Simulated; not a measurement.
The system is LaSi3Rh.

```
CELL_PARAMETERS angstrom
-2.13487 2.13487 4.93463
2.13487 -2.13487 4.93463
2.13487 2.13487 -4.93463
ATOMIC_POSITIONS crystal
La 0.99950 0.99950 0.00000
Rh 0.65453 0.65453 0.00000
Si 0.76202 0.26202 0.50000
Si 0.26202 0.76202 0.50000
Si 0.41193 0.41193 0.00000
```

The cell is a database's computed one.

```yaml
Program: an electronic-structure code
Task: relaxation of cell and atoms
Functional: PBEsol
Potentials_or_basis: built-in PAW
Cutoff: "420 eV (not typed: the program's choice for these potentials)"
k_mesh: 9 × 9 × 9
Occupations: fermi-dirac, width 0.05 eV
Spin: no spin polarisation
```

At the start: volume 17.99 Å³/atom.

Q: How do energy, volume and symmetry change on relaxing?

A: It ends after 4 steps and the volume is 17.61 Å³/atom (-2.1 %); space group I4mm (No. 107, to 0.05 Å).

Step by step:
```csv
step,energy change (eV),largest force (eV/Å),volume (Å³)
1,0.0000,0.1063,89.96
2,-0.0166,0.0238,87.53
3,-0.0176,0.0099,88.03
4,-0.0172,0.0097,88.03
```

Final structure:
```
La Rh Si
1.0
    -2.11990    2.11990    4.89711
     2.11990   -2.11990    4.89711
     2.11990    2.11990   -4.89711
La Rh Si
1 1 3
Direct
  0.99977 0.99977 0.00000
  0.65409 0.65409 0.00000
  0.76203 0.26203 0.50000
  0.26203 0.76203 0.50000
  0.41208 0.41208 0.00000
```

Caveat: the plane-wave basis is chosen anew once the cell has moved, so the energies of steps on either side of that aren't comparable; the PAW data sets come from PBE, with cores solved anew for the run's functional, which leaves a small shift of forces and pressure.

Cost: the PBEsol cell relaxation behind this (5 atoms in its input) needed 21 s on 2 threads of Intel Xeon 6975P-C (Granite Rapids), with a peak memory of 0.54 GiB. The command was `dft run input.yaml --threads 2 --pin off --max-ram 5632MiB --backend cpu --events-out ev --progress --plain --runs-dir out`. The host was shared, and the program was a development build.
